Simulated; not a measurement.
Method: DFT PBE, scalar-relativistic, plane waves, PAW. Settings: cutoff 420 eV, Γ-centred meshes spaced at most about 0.3 Å⁻¹, and about 0.25 Å⁻¹ or finer for metals (2π included), Gaussian smearing. No spin polarisation.

Temperature and zero-point effects are left out.

Compare these two cells of InGaTe2, each relaxed at this level.

A.

```
CELL_PARAMETERS angstrom
4.41561 0.00000 0.00000
-2.20780 3.82403 0.00000
0.00000 0.00000 8.99960
ATOMIC_POSITIONS crystal
In 0.00000 0.00000 0.50000
Ga 0.66667 0.33333 0.00000
Te 0.66667 0.33333 0.29919
Te 0.66667 0.33333 0.70081
```

B.

```
CELL_PARAMETERS angstrom
-3.14080 3.14080 2.98961
3.14080 -3.14080 2.98961
3.14080 3.14080 -2.98961
ATOMIC_POSITIONS crystal
In 0.00000 0.00000 0.00000
Ga 0.50000 0.50000 0.00000
Te 0.50000 0.00000 0.50000
Te 0.00000 0.50000 0.50000
```

Problem. Which form is favoured at zero pressure, and by what margin per atom?

Solution. B is lower, by 195 meV/atom. A has space group P-6m2 (No. 187), 38.0 Å³/atom and no gap on its mesh; B has space group I4/mmm (No. 139), 29.5 Å³/atom and no gap. Counting Te atoms around Ga and In (those within 1.25 times the shortest such distance or 1.15 times the sum of covalent radii, 1.27 where that leaves under three; the shortest distance is added where it exceeds 1.18 times the sum of covalent radii), A has In 6, Ga 2 and B has In 4, Ga 4 from 3.1 Å. B holds Te–Te chains (shortest 2.99 Å); in A the shortest Te–Te distance is 3.61 Å. The denser one is the lower, and pressure would at first widen the difference. In A, around In lie 6 Te at 3.12 Å; around Ga lie 2 Te at 2.69 Å; Te is surrounded by 1 Ga at 2.69 Å and 3 In at 3.12 Å. In B, In is surrounded by 2 Ga at 2.99 Å and 4 Te at 3.14 Å; Ga is surrounded by 2 In at 2.99 Å and 4 Te at 3.14 Å; Te has 2 Te at 2.99 Å, 2 Ga at 3.14 Å and 2 In at 3.14 Å. Both come from invented guesses. The lowest form computed isn't among them: it has space group I4/mcm (No. 140), 31.3 Å³/atom, is reached from a Materials Project cell and lies 197 meV/atom below the best shown.

These runs have no spin–orbit coupling, which can matter for Te. Cells relaxed within their symmetry can be saddle points. Some structure types and database cells were kept out of the candidates from the start, so a known form may be missing.
